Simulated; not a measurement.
## How AlGaN2 stores the work of compression

Method: DFT r2SCAN, scalar-relativistic, plane waves, PAW. (500 eV cutoff, 12×12×6 k-mesh, Gaussian smearing of 0.02 eV, no spin polarisation)

Starting point, cell and atoms relaxed:

```
CELL_PARAMETERS angstrom
3.14336 0.00000 0.00000
-1.57168 2.72223 0.00000
0.00000 0.00000 5.09305
ATOMIC_POSITIONS crystal
Al 0.00000 0.00000 0.99931
Ga 0.66667 0.33333 0.49730
N 0.66667 0.33333 0.11220
N 0.00000 0.00000 0.62758
```

Cell and atoms were relaxed at each target pressure within the start's symmetry (P3m1), at zero temperature; other phases can be more stable under pressure. H = E + PV with P the target; E is the free energy at the smearing used, whose derivative the pressure is, per atom and counted from zero pressure.

```tsv
P (GPa)	V (Å³/atom)	E − E0 (meV)	H − H0 (meV)
0	10.895	0.0	0.0
3	10.740	1.5	202.5
8	10.504	9.5	534.0
15	10.216	30.1	986.6
30	9.701	101.5	1917.9
60	8.942	310.2	3659.0
```

Question: Thermodynamics gives dH/dP = V along a relaxed path. Integrate V over P by the trapezoid rule and compare with the computed enthalpies.

Answer: With 1 eV/Å³ = 160.22 GPa, each step adds the mean volume times ΔP / 160.22:
```csv
P (GPa),∫V dP (meV),H − H0 (meV),difference (meV)
3,202.6,202.5,0.0
8,534.0,534.0,0.0
15,986.6,986.6,0.1
30,1919.0,1917.9,1.1
60,3664.4,3659.0,5.4
```

V(P) curves upward, so the trapezoid rule runs high; integrating a smooth curve through the same points (P as a polynomial of degree 4 in ln V) puts that excess at about 5.7 meV at 60 GPa, against the 5.4 meV found.

Question: At 60 GPa, how much of the enthalpy change is stored energy and how much is the PV term?

Answer: E rises by 310 meV/atom and PV is 60 × 8.942 / 160.22 = 3349 meV/atom, so PV makes 92 % of ΔH. So between rival structures at high pressure a small difference in volume can outweigh the difference in energy: 1 % of this volume is worth 33.5 meV/atom at this pressure.

Question: What bulk modulus do the lowest pressures give?

Answer: From the pressures that the runs reached, -2.98 GPa (11.060 Å³) and 3.03 GPa (10.740 Å³), B = −ΔP/Δln V = 6.01 / 0.0294 = 204 GPa, a mean over that range.

Question: The gap is 3.280 eV at -2.98 GPa and 3.505 eV at 3.03 GPa. What pressure coefficient and volume deformation potential follow?

Answer: dE_g/dP = 37.4 meV/GPa, and a_V = dE_g/d ln V = −B dE_g/dP = -7.63 eV. A gap that opens under pressure, with a_V of several eV below zero, is what an s-like antibonding conduction edge gives, since compression pushes it up. If the edges move to other points of the zone within the range, this is a mean of two slopes. Gaps are generalised Kohn–Sham gaps over the whole zone.

The volume falls ever more slowly per unit of pressure, so AlGaN2 stiffens as it is squeezed. Its stored energy therefore grows more slowly than the square of the pressure, which a constant compliance would give. The resistance comes from short, polar covalent bonds between the cations and nitrogen, where overlap repulsion rises steeply as the atoms approach. Only the rise in E, 310.2 meV/atom at 60 GPa, is work held in the strained crystal.

The large PV term favours denser packing. Both parent nitrides turn from fourfold wurtzite to sixfold rocksalt under pressure, so the most compressed states here are probably metastable. The smooth enthalpy curve shows consistency along one structural branch, not resistance to that change.

The gap opens with pressure as expected for a nitride, but its size, 3.280 to 3.505 eV, is close to that of GaN, whereas an equal mixture with AlN should lie well above it. The likely cause is the semilocal exchange, which places the conduction edge too low relative to the nitrogen p valence states.

Time and hardware: 13 of the runs behind this (inputs of 4 atoms) needed 19 to 77 s of wall time each (median 38 s), on one thread of Arm Neoverse V1 or Intel Xeon Platinum 8488C (Sapphire Rapids). Among them: r2SCAN cell relaxation, 38 s. Launch command: `dft run input.yaml --threads 1 --pin off --max-ram 2560MiB --backend cpu --events-out ev --progress --plain --runs-dir out`. The hosts were shared, and the program was a development build.
